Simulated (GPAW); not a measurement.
Runs of GPAW 26.7.0 on Mo. Symmetry: Im-3m, No. 229, cubic system. The conventional cell has a = 3.168 Å, b = 3.168 Å, c = 3.168 Å, α = 90.00°, β = 90.00°, γ = 90.00°. Around Mo (site symmetry m-3m) lie 8 Mo at 2.74 Å. 

```csv
task,level,potentials or basis,cell,optimizer,fmax,max steps,target pressure,convergence,gap on the mesh (eV),pressure (GPa),relaxed volume (Å³/atom)
relaxation of cell and atoms,PBE,"GPAW PAW data sets (gpaw-data 1.2.1), pw",relaxed to 5 GPa,BFGS,0.02 eV/Å,60,5 GPa,density=1e-05 forces=0.0001,none,5.0,-
relaxation of cell and atoms,revPBE+D3(BJ),"the program's PAW data sets (release 1.2.1) made for this functional, pw",relaxed,BFGS,0.02 eV/Å,60,-,density=1e-05 forces=0.0001,none,-0.1,15.08
relaxation of cell and atoms,PBE,"GPAW PAW data sets (gpaw-data 1.2.1), pw",relaxed to 30 GPa,BFGS,0.02 eV/Å,60,30 GPa,density=1e-05 forces=0.0001,none,30.0,-
relaxation of cell and atoms,PBE,"GPAW PAW data sets (gpaw-data 1.2.1), pw",relaxed,BFGS,0.02 eV/Å,60,-,density=1e-05 forces=0.0001,none,0.2,(a)
```

Alike in all rows: no spin polarisation; k mesh 12 × 12 × 12; cutoff (eV) 600; smearing fermi-dirac 0.05 eV.

**Question.** Fill in the values left out.

**Answer.** (a) 15.74.

Caveats: the real-space grid changes only in steps as the cell moves; pairwise dispersion overbinds metals, which lowers pressure and volume (some runs).

A k mesh can miss the band edges, and the runs leave out spin-orbit coupling on Mo.

A gap of «none» marks a metal or a gap under the smearing width.

Wall time of the runs: PBE cell relaxation (3 runs), 15 to 28 s each; revPBE+D3(BJ) cell relaxation, 21 s. They ran on one thread of Arm Neoverse V2. Each time covers all that its run computed. The hosts were shared, so the times are rough.
